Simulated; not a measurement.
Runs of the program on CuO. The typed cell holds 4 atoms: a = 2.880 Å, b = 2.880 Å, c = 5.176 Å, α = 89.81°, β = 89.81°, γ = 89.22°. The cell comes from a database or a generator and needn't be the stable form of this composition.

```tsv
task	level	U	cell	k mesh	cutoff (eV)	hubbard projectors	double counting	points for each segment of the path	atoms under strain	gap on the mesh (eV)	pressure (GPa)	relaxed volume (Å³/atom)
relaxation of cell and atoms	r2SCAN+U	Cu d U = 4.5 eV	relaxed	9 × 9 × 5	500	ortho-atomic (the default)	fll (the default)	-	-	none	0.0	10.87
relaxation of cell and atoms	PBEsol	-	relaxed	9 × 9 × 5	420	-	-	-	-	none	0.0	(a)
relaxation of cell and atoms	PBEsol+U	Cu d U = 5.3 eV	relaxed	9 × 9 × 5	420	ortho-atomic (the default)	fll (the default)	-	-	none	0.0	(b)
band structure	r2SCAN	-	as given	9 × 9 × 5	500	-	-	14	-	none	-0.7	-
elastic constants	LDA	-	as given	8 × 8 × 5	420	-	-	-	relaxed	none	-8.5	-
```

Alike in all rows: potentials or basis built-in PAW; no spin polarisation; smearing fermi-dirac 0.05 eV.

Estimate the missing entries.

(a) 10.67; (b) 10.86.

Caveats: the run has no spin polarisation; the PAW data sets come from PBE, with cores solved anew for the run's functional, which leaves a small shift of forces and pressure; the plane-wave basis is chosen anew once the cell has moved, so the energies of steps on either side of that aren't comparable (some runs); semilocal functionals often make such compounds metallic where correlation or magnetic order opens a gap, which also shifts bond lengths (some runs); U without spin polarisation on a metal has little footing (some runs); the cell is more than 3 GPa from zero pressure, which shifts response properties (some runs); elastic constants of metals need much finer meshes, so these are rough (some runs).

A gap of «none» marks a metal or a gap under the smearing width.

Runs at the PBE level aren't shown here.

Wall time of the runs with 4 atoms in the input: r2SCAN band structure, 28 s; PBEsol cell relaxation, 56 s; PBEsol+U cell relaxation, 71 s; r2SCAN+U cell relaxation, 88 s; LDA elastic-constant run, 4.1 min. They ran on 2 threads of Arm Neoverse V1. Launch command: `dft run input.yaml --threads 2 --pin off --max-ram 5632MiB --backend cpu --events-out ev --progress --plain --runs-dir out`. This isn't a like-for-like benchmark. The hosts were shared with other jobs. The program was a development build.
